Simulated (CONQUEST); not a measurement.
BaHg:

```xyz
2
Lattice="4.1788 0.0000 0.0000 0.0000 4.1788 0.0000 0.0000 0.0000 4.1788" Properties=species:S:1:pos:R:3 pbc="T T T"
Hg    2.0894    2.0894    2.0894
Ba    0.0000    0.0000    0.0000
```

The cell comes from a database or a generator and needn't be the stable form of this composition.

```yaml
Program: CONQUEST 1.3
Task: single point
Functional: PBE
Potentials_or_basis: PseudoDojo NC PBE, DZP, grid cutoff 120 Ha
k_mesh: 7 × 7 × 7
Occupations: fermi-dirac, width 0.05 eV
Spin: no spin polarisation
```

On this cell: pressure 1.1 GPa; largest force zero by symmetry; band gap on the k mesh none (metal or under the smearing width).

The same run follows on a disturbed copy (atoms moved at random, drawn with an rms of 0.05 Å):

```
Hg Ba
1.0
     4.17876    0.00000    0.00000
     0.00000    4.17876    0.00000
     0.00000    0.00000    4.17876
Hg Ba
1 1
Direct
  0.49730 0.50147 0.49716
  0.99533 0.99186 0.98992
```

Question: What does the disturbed cell give?

Answer: The energy (extrapolated to zero smearing) moves by +1.2 meV/atom; pressure 1.1 GPa; largest force 0.090 eV/Å; band gap on the k mesh none (metal or under the smearing width).

Forces on the atoms (eV/Å):
```
Hg  -0.017 -0.070 -0.054
Ba   0.015  0.069  0.053
```

Caveats: the basis of atomic orbitals isn't converged, which shifts pressures, moduli and gaps.

Timing: of two timed runs behind this (PBE single point), the shorter needed 28 s of wall time and the longer 29 s, on one thread of AMD EPYC 9R45 (Zen 5). Launch command: `Conquest`. The hosts were shared with other jobs.
